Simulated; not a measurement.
This session for a comparison of functionals at one structure of NiHO2, space group P3m1 with the program, Python API holds a mistake.

The cells in order, each with its output:

**Cell 1**
```python
import dft as az
import pandas as pd

KMESH = (8, 8, 5)
FILLING = 'Fermi-Dirac'
```

**Cell 2**
```python
lattice = az.Lattice.of(
    (2.978559, 0.0, 0.0),
    (-1.48928, 2.579508, 0.0),
    (0.0, 0.0, 4.57925),
)
sites = [
    ('Ni', (1 / 3, 2 / 3, 0.007101)),
    ('H', (2 / 3, 1 / 3, 0.443563)),
    ('O', (0.0, 0.0, 0.790532)),
    ('O', (2 / 3, 1 / 3, 0.228834)),
]
crystal = az.Crystal(lattice=lattice)
for symbol, position in sites:
    crystal = crystal.atom(symbol, position)
crystal = crystal.moments(Ni=2.0)

[site.symbol for site in crystal.resolved().sites]
```
Output:
```text
['Ni', 'H', 'O', 'O']
```

**Cell 3**
```python
calculation = (
    crystal.calculation()
    .pseudopotentials('paw')
    .basis(-31 * az.Ry)
    .kpoints(*KMESH)
    .occupations(FILLING)
    .spin('collinear')
)
```

**Cell 4**
```python
rows = []
for value in ['lda', 'blyp', 'pbesol']:
    report = calculation.functional(value).run(threads=1, pin='off').report
    rows.append((value, report['free_energy_ev'] / len(report['lattice']['sites']), report['n_iterations'], report['magnetization_mub'], report['n_kpoints']))
```
Output:
```text
Traceback (most recent call last):
  File "<cell 4>", line 3, in <module>
    report = calculation.functional(value).run(threads=1, pin='off').report
             ~~~~~~~~~~~~~~~~~~~~~~~~~~~~~~~~~^^^^^^^^^^^^^^^^^^^^^^
  ...
dft.RefusalError: invalid value for `basis.ecutwfc`: must be finite and > 0; got -421.77648681281397 eV
```

Find the fault and give the corrected session.

The fault: the cutoff is negative. The correction:

```diff
--- before
+++ after
@@
     .pseudopotentials('paw')
-    .basis(-31 * az.Ry)
+    .basis(31 * az.Ry)
     .kpoints(*KMESH)
```

Run as a notebook:

(earlier cells as before)

In [3]:
```python
calculation = (
    crystal.calculation()
    .pseudopotentials('paw')
    .basis(31 * az.Ry)
    .kpoints(*KMESH)
    .occupations(FILLING)
    .spin('collinear')
)
```

In [4]:
```python
rows = []
for value in ['lda', 'blyp', 'pbesol']:
    report = calculation.functional(value).run(threads=1, pin='off').report
    rows.append((value, report['free_energy_ev'] / len(report['lattice']['sites']), report['n_iterations'], report['magnetization_mub'], report['n_kpoints']))
```

In [5]:
```python
table = pd.DataFrame(rows, columns=['functional', 'F/atom (eV)', 'iterations', 'moment (muB)', 'k-points'])
table.round(5)
```
Out [5]:
```text
  functional  F/atom (eV)  iterations  moment (muB)  k-points
0        lda  -1724.37652          14       0.97717        40
1       blyp  -1750.30478          14       0.99872        40
2     pbesol  -1735.10660          14       0.99648        40
```

Notes:
- The magnetic order follows from the starting moments and needn't be the lowest.
- BLYP can be off by several per cent in the lattices of metals, and by several GPa in the pressure at a fixed cell.
- The mesh is modest for a metal, so energies can be off by several to tens of meV an atom and pressures by half a GPa or more; differences at equal mesh fare better.
- With one magnetic atom the cell can hold only ferromagnetic order.
- Without a Hubbard U or exact exchange, semilocal functionals often make such 3d compounds metallic or too weakly gapped.
- The structure comes from a database of computed cells and needn't be a stable or known phase.
- Total energies of different functionals can't be compared; pressures, moments and gaps at this one structure can.
- The whole script took 30 s on 1 thread of Arm Neoverse V1 (shared host), peak memory 0.46 GiB.
